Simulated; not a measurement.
Crystal: BaNbNO2.

```xyz
5
Lattice="4.1690 0.0000 0.0000 0.0000 4.1690 0.0000 0.0000 0.0000 4.1512" Properties=species:S:1:pos:R:3 pbc="T T T"
Ba    0.0000    0.0000    0.0000
Nb    2.0845    2.0845    2.0756
O     2.0845    0.0000    2.0756
O     0.0000    2.0845    2.0756
N     2.0845    2.0845    0.0000
```

The cell comes from a database or a generator and needn't be the stable form of this composition.

* Program: an electronic-structure code
* Task: single point
* Functional: PBE
* Potentials or basis: built-in PAW
* Cutoff: 420 eV (not typed: the program's choice for these potentials)
* k mesh: 7 × 7 × 7
* Occupations: fermi-dirac, width 0.05 eV
* Spin: no spin polarisation

On this cell: pressure -3.9 GPa; largest force under 0.003 eV/Å; band gap on the k mesh none (metal or under the smearing width).

The same run follows on a disturbed copy (atoms moved at random, drawn with an rms of 0.05 Å):

```
Ba Nb O N
1.0
     4.16900    0.00000    0.00000
     0.00000    4.16900    0.00000
     0.00000    0.00000    4.15121
Ba Nb O N
1 1 2 1
Cartesian
  -0.0139 0.0079 0.0298
  2.0600 2.0567 2.0673
  2.0635 -0.0210 2.0589
  0.0037 2.1074 2.0946
  2.0073 2.0923 -0.0157
```

Problem. What does the disturbed cell give?

Solution. The energy (extrapolated to zero smearing) moves by +4.8 meV/atom; pressure -3.9 GPa; largest force 0.522 eV/Å; band gap on the k mesh 0.23 eV, direct.

Forces on the atoms (eV/Å):
```
Ba  -0.006 -0.171 -0.177
Nb   0.097 -0.012  0.196
O    0.141  0.421 -0.003
O   -0.457 -0.195 -0.158
N    0.224 -0.043  0.142
```

Stress tensor (GPa, compression positive):
```
-3.62  0.06  0.05
 0.06 -3.82  0.02
 0.05  0.02 -4.27
```

Caveats: odd divisions of the mesh miss points on the zone boundary, where band edges often lie, so the gap on the mesh can be too wide (some runs); spin-orbit coupling is left out, which moves the levels of the heavy elements (some runs).

A k mesh can miss the band edges.

Run times: of two timed runs behind this (PBE single point; inputs of 5 atoms), the shorter took 2.7 s of wall time and the longer 17 s, on 2 threads of Arm Neoverse V1. Launch command: `dft run input.yaml --threads 2 --pin off --max-ram 5120MiB --backend cpu --events-out ev --progress --plain --runs-dir out`. The hosts were shared, and the program was a development build.
